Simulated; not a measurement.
## Uniaxial strain in Sn2S3

Cell: a structure deposited in the COD whose atoms were relaxed with PBE, the cell held.

```xyz
20
Lattice="8.8640 0.0000 0.0000 0.0000 3.7470 0.0000 0.0000 0.0000 14.0200" Properties=species:S:1:pos:R:3 pbc="T T T"
Sn    1.4740    0.9367   13.2876
Sn    7.3900    2.8102    0.7324
Sn    5.9060    0.9367    7.7424
Sn    2.9580    2.8102    6.2776
Sn    4.3449    2.8102   11.6415
Sn    4.5191    0.9367    2.3785
Sn    8.7769    2.8102    9.3885
Sn    0.0871    0.9367    4.6315
S     2.5628    0.9367   11.0151
S     6.3012    2.8102    3.0049
S     6.9948    0.9367   10.0149
S     1.8692    2.8102    4.0051
S     8.6921    2.8102   12.5039
S     0.1719    0.9367    1.5161
S     4.2601    2.8102    8.5261
S     4.6039    0.9367    5.4939
S     3.0371    2.8102    0.0825
S     5.8269    0.9367   13.9375
S     7.4691    2.8102    6.9275
S     1.3949    0.9367    7.0925
```

Atoms are numbered from 1 in the order listed; like atoms form one site, named after its first atom.

Computed with an electronic-structure code: DFT, PBE, plane waves and PAW, scalar-relativistic, 420 eV cutoff, Γ-centred 4×9×3 k-points, Fermi–Dirac smearing 0.02 eV.

The cell is stretched along z (the third Cartesian axis of the run's cell), x and y held, and the ions relax again each time. Tension counts as positive.

| strain along z (%) | stress along z (GPa) | stress along x (GPa) | gap on the k-mesh (eV) |
| --- | --- | --- | --- |
| -3 | ? | ? | ? |
| -2 | -2.8 | -2.6 | 0.47 |
| -1 | -2.3 | -2.3 | 0.53 |
| 0 | -1.8 | -2.1 | 0.58 |
| +1 | -1.4 | -1.8 | 0.62 |
| +2 | -1.1 | -1.7 | 0.66 |
| +3 | -0.8 | -1.5 | 0.70 |

Q: Estimate the row at -3 % from the others.

A: stress along z (GPa): -3.5; stress along x (GPa): -2.9; gap on the k-mesh (eV): 0.42. Worked: parabolas through the other 6 rows give -3.5 and -2.9 GPa at -3 %. Their slopes at zero strain are 45 GPa (the stiffness along z) and 24 GPa (the coupling of z to x). They hold at this cell, where the calculated pressure is 2.2 GPa. The gap opens by 48 meV per per cent of stretch between the rows next to zero strain; the parabola gives 0.41 eV for the withheld row.

PBE gaps are too small, by a third to a half in many semiconductors; their changes with strain are better.

All values belong to this cell and structure model.

Run times: 7 timed runs behind this (inputs of 20 atoms) needed 1.7 to 2.9 min of wall time each (median 2.4 min), on 4 threads of Arm Neoverse V1. Launch command: `dft run input.yaml --threads 4 --pin off --max-ram 8192MiB --backend cpu --events-out ev --progress --plain --runs-dir out`. The hosts were shared, and the program was a development build.
